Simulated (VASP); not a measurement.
Input of a VASP 6.6.1 run:

INCAR

```
SYSTEM = HfS
PREC = Accurate
ENCUT = 520
EDIFF = 1E-6
ISMEAR = 0
SIGMA = 0.15
LREAL = .FALSE.
LASPH = .TRUE.
NELM = 100
ALGO = Fast
ISIF = 2
LWAVE = .FALSE.
LCHARG = .FALSE.
GGA = PS
NBANDS = 15
```

The input KPOINTS:

```
Automatic mesh
0
G
  18 18 16
  0 0 0
```

The input POSCAR:

```
HfS
1.0
    3.4806034218      0.0000000000      0.0000000000
   -1.7403017109      3.0142909838      0.0000000000
    0.0000000000      0.0000000000      3.2438138277
Hf S
1 1
Direct
    0.0000000000      0.0000000000      0.0000000000
    0.6666666667      0.3333333333      0.5000000000
```

Potentials or basis: VASP PAW PBE potentials, release 64 (Hf_pv, S).

Run with:

```console
$ cat potpaw_PBE.64/Hf_pv/POTCAR potpaw_PBE.64/S/POTCAR > POTCAR
$ mpirun -np 1 vasp_std > vasp.out
```

Task: What does it give for the band gap on the k mesh?

Result: None (metal or under the smearing width).

Task: Estimate the pressure.

Result: -2.3 GPa.

Stress tensor (GPa, compression positive):
```
-6.93  0.00  0.00
 0.00 -6.93  0.00
 0.00  0.00  7.00
```

Caveat: the PAW data sets were made with another functional, which shifts forces and pressure a little. The run has no spin-orbit coupling, so splittings on Hf are missing.

Timing: the PBEsol single point behind this (2 atoms in its input) took 56 s on one MPI rank of Intel Xeon 6975P-C (Granite Rapids). The host was shared, so the time is rough.
